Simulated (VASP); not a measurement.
Runs of VASP 6.6.1 on RbBi2. It takes space group Fd-3m (No. 227, cubic). The conventional cell has a = 9.603 Å, b = 9.603 Å, c = 9.603 Å, α = 90.00°, β = 90.00°, γ = 90.00°. Around Rb (site symmetry -43m) lie 12 Bi at 3.98 Å and 4 Rb at 4.16 Å. Bi (site symmetry -3m) has 6 Bi at 3.40 Å as nearest neighbours. The cell is a database's computed one.

| task | level | potentials or basis | spin | cell | cutoff (eV) | k mesh for the DOS | occupations for the DOS | pressure (GPa) |
| --- | --- | --- | --- | --- | --- | --- | --- | --- |
| relaxation of cell and atoms | PBEsol | VASP PAW PBE potentials, release 64 (Rb_sv, Bi_d) | off | relaxed | 600 | - | - | 0.0 |
| band structure | PBE | VASP PAW PBE potentials, release 64 (Rb_sv, Bi_d) | off | Fd-3m, 35.89 Å³/atom | 520 | - | - | (a) |
| band structure | LDA | VASP PAW LDA potentials, release 64 (Rb_sv, Bi_d) | off | Fd-3m, 35.89 Å³/atom | 520 | - | - | -1.2 |
| band structure | r2SCAN | VASP PAW PBE potentials, release 64 (Rb_sv, Bi_d) | off | Fd-3m, 35.89 Å³/atom | 520 | - | - | 1.2 |
| band structure | PBE | VASP PAW PBE potentials, release 64 (Rb_sv, Bi_d) | SOC, no magnetisation | Fd-3m, 35.89 Å³/atom | 520 | - | - | 2.3 |

Alike in all rows: k mesh 8 × 8 × 8; smearing methfessel-paxton 0.1 eV.

**Question.** Estimate the missing entries.

**Answer.** (a) 1.9.

Caveats: the PAW data sets were made with another functional, which shifts forces and pressure a little (some runs).

Wall times with 6 atoms in the input: PBEsol cell relaxation, 2 min; LDA band structure, 4.3 min; PBE band structure, 4.4 min; r2SCAN band structure, 15 min; PBE band structure with spin-orbit coupling, 31 min. They ran on 4 MPI ranks of Intel Xeon 6975P-C (Granite Rapids). Launch command of the longest: `mpirun -np 4 vasp_ncl > vasp.out`. Each time covers all that its run computed. The hosts were shared with other jobs, which can slow a run.
